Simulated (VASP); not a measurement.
Here is a VASP 6.6.1 calculation.

INCAR

```
SYSTEM = Te2Au
PREC = Accurate ; ENCUT = 520
EDIFF = 1E-7 ; ISMEAR = 1
SIGMA = 0.1 ; LREAL = .FALSE.
LASPH = .TRUE. ; NELM = 80
ALGO = Normal ; ISIF = 2
LWAVE = .FALSE. ; LCHARG = .FALSE.
LMAXMIX = 4 ; METAGGA = R2SCAN
LMIXTAU = .TRUE. ; NBANDS = 18
KPAR = 4
```

File KPOINTS:

```
Automatic mesh
0
G
  10 10 8
  0 0 0
```

Contents of POSCAR:

```
Te2Au                                   
1.0
    3.5999733178     -2.0767639485      0.0020715890
    3.5999733178      2.0767639485      0.0020715890
   -0.0002240152      0.0000000000      5.0795989945
  Te              Au            
     2     1
Direct
     0.6670313701027920    0.6670313701027920    0.2892208096069265
     0.3329686298972079    0.3329686298972079    0.7107791903930736
     0.0000000000000000    0.0000000000000000    0.0000000000000000
```

The input KPOINTS_OPT:

```
explicit points
198
Reciprocal
 0.0000000000  0.0000000000  0.0000000000 1
 0.0555509393  0.0555509393 -0.1013008187 1
 0.1111018786  0.1111018786 -0.2026016373 1
 0.1666528178  0.1666528178 -0.3039024560 1
 0.2222037571  0.2222037571 -0.4052032747 1
 0.2777546964  0.2777546964 -0.5065040933 1
[... 190 lines left out ...]
 0.6559652000  0.3440348000 -0.4717562900 1
 0.6559652000  0.3440348000 -0.5282437100 1
```

Potentials or basis: VASP PAW PBE potentials, release 64 (Te, Au).

The run is started by

```sh
$ cat potpaw_PBE.64/Te/POTCAR potpaw_PBE.64/Au/POTCAR > POTCAR
$ mpirun -np 4 vasp_std > vasp.out
```

(1) What does it give for the band gap along the path?

(2) What does it give for the pressure?

(3) Predict the largest force.

Answers

(1) none (metal or under the smearing width).

(2) 2.8 GPa.

(3) 0.071 eV/Å.

Caveat: the PAW data sets were made with another functional, which shifts forces and pressure a little; spin-orbit coupling is left out, which moves the levels of the heavy elements.

Run time: the r2SCAN band structure behind this (3 atoms in its input) took 3.2 min of wall time on 4 MPI ranks of Intel Xeon 6975P-C (Granite Rapids). The host was shared with other jobs.
